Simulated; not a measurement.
The system is SrCo2As2.

```
Sr As Co
1.0
    -1.99076    1.99076    5.72436
     1.99076   -1.99076    5.72436
     1.99076    1.99076   -5.72436
Sr As Co
1 2 2
Direct
  0.00000 0.00000 0.00000
  0.64865 0.64865 0.00000
  0.35135 0.35135 0.00000
  0.25000 0.75000 0.50000
  0.75000 0.25000 0.50000
```

The cell is a database's computed one.

Base run:

| Property | Result |
| --- | --- |
| Program | unnamed code |
| Functional | PBEsol |
| Potentials or basis | built-in PAW |
| Cutoff | 420 eV |
| Density cutoff | 1680 eV |
| k mesh | 9 × 9 × 9 |
| Occupations | fermi-dirac, width 0.05 eV |
| Spin | collinear spin, ferromagnetic start |
| Starting moments | [0.0, 0.0, 0.0, 2.0, 2.0] μB |

Its results: band gap on the k mesh none (metal or under the smearing width); pressure -2.6 GPa; net moment 1.11 μB per cell; site moments Sr +0.01; As +0.00; Co +0.54 μB; largest force 0.264 eV/Å.

After a change of settings the same cell gave: band gap on the k mesh none (metal or under the smearing width); pressure -6.0 GPa; net moment 1.02 μB per cell; site moments Sr +0.01; As +0.00; Co +0.49 μB; largest force 0.019 eV/Å. Which change was it?
A. functional from PBEsol to LDA
B. functional from PBEsol to r2SCAN; cutoff from 420 eV to 500 eV; density cutoff from 1680 eV to 2000 eV
C. functional from PBEsol to BLYP

A.

LDA binds more tightly than PBEsol, so the same cell stands under less pressure.

Caveats: the PAW data sets come from PBE, with cores solved anew for the run's functional, which leaves a small shift of forces and pressure.

Not every run made on this cell is shown here.

Wall-clock times with 5 atoms in the input: BLYP band structure, 30 s; LDA band structure, 52 s; PBEsol band structure, 55 s; r2SCAN band structure, 86 s; PBEsol band structure with spin-orbit coupling, 6 min. They ran on 2 threads of various AMD EPYC, Arm Neoverse and Intel Xeon processors. The times give a sense of scale, and aren't a controlled comparison. The hosts were shared, and the program was a development build.
